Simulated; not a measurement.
**Which way does GeS + BeSe ⇌ GeSe + BeS run?**

Plane-wave DFT with scalar-relativistic PAW potentials, cutoff 420 eV, Γ-centred meshes chosen by cell and gap, Gaussian smearing with energies taken to zero width. Every cell was relaxed (cell and atoms) in a run of its own, within the symmetry of its start. Functional: PBEsol.

Total energies hold large constants for each element; a whole number of eV per atom of each element is taken off below, which cancels in a balanced reaction.

| compound | lowest structure computed | structures tried | V (Å³/atom) | gap on mesh (eV) | E (eV per formula unit, common shift removed) |
| --- | --- | --- | --- | --- | --- |
| GeS | Pnma | 2 | 19.57 | 0.92 | -1.0055 |
| BeSe | F-43m | 2 | 16.86 | 2.47 | -2.1622 |
| GeSe | R3m | 4 | 21.85 | 0.39 | -1.1954 |
| BeS | F-43m | 3 | 14.15 | 2.91 | -2.4439 |

Q: Work out the reaction energy at 0 K.

A: ΔE = E(GeSe) + E(BeS) − E(GeS) − E(BeSe) = -0.472 eV, or -46 kJ per mole of reaction (-118 meV/atom). The right side is lower: Ge takes Se and Be takes S. All four are computed as solids; where they are solids at ordinary conditions entropy changes little. A lower structure that wasn't tried would shift the value, and mixed crystals may lie lower than either side. This functional puts GeSe lowest in R3m, which isn't its usual phase at room temperature.

Time and hardware: 4 timed runs behind this (PBEsol cell relaxation; inputs of 2 to 8 atoms) needed 1.3 to 40 s of wall time each, on 1 to 4 threads of AMD EPYC 9R45 (Zen 5) or Arm Neoverse V1. Launch command of the longest: `dft run input.yaml --threads 1 --pin off --max-ram 2560MiB --backend cpu --events-out ev --progress --plain --runs-dir out`. The hosts were shared with other jobs. The program was a development build.
